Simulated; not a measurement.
Runs of the program on Te2Pd (Merenskyite). It takes space group P-3m1 (No. 164, trigonal). The conventional cell has a = 4.037 Å, b = 4.037 Å, c = 5.126 Å, α = 90.00°, β = 90.00°, γ = 120.00°. Around Te (site symmetry 3m) lie 3 Pd at 2.66 Å. Around Pd (site symmetry -3m) lie 6 Te at 2.66 Å.

```csv
level,U,gap on the mesh (eV),pressure (GPa),largest force (eV/Å)
PBEsol,-,none,2.5,0.71
PBEsol+U,Pd d U = 8 eV,none,(a),0.90
PBEsol+U,Pd d U = 6 eV,none,2.5,0.83
PBEsol+U,Pd d U = 2 eV,none,2.4,0.73
PBEsol+U,Pd d U = 4 eV,none,2.4,(b)
```

Alike in all rows: task density of states; potentials or basis all-electron LAPW, scalar-relativistic; no spin polarisation; cell as given; k mesh 8 × 8 × 5; cutoff (eV) 265; smearing fermi-dirac 0.05 eV; basis error allowed 0.002 eV/atom.

Fill in the values left out.

(a) 2.8; (b) 0.77.

Caveats: the cell's inner coordinates are idealised or old, which leaves forces on the atoms; U is the effective U less J, on atomic orbitals that reach past the spheres (some runs); U without spin polarisation on a metal has little footing (some runs); the U is typed as a test and isn't derived for this compound (some runs).

A k mesh can miss the band edges, and the runs leave out spin-orbit coupling on Pd, Te.

A gap of «none» marks a metal or a gap under the smearing width.

Run times: 5 timed runs behind this (inputs of 3 atoms) needed 45 to 63 s of wall time each (median 54 s), on 2 threads of Intel Xeon at 2.5 GHz (Skylake/Cascade Lake). Launch command: `dft run input.yaml --threads 2 --pin off --max-ram 8192MiB --backend cpu --events-out ev --progress --plain --runs-dir out`. The hosts were shared with other jobs. The program was a development build.
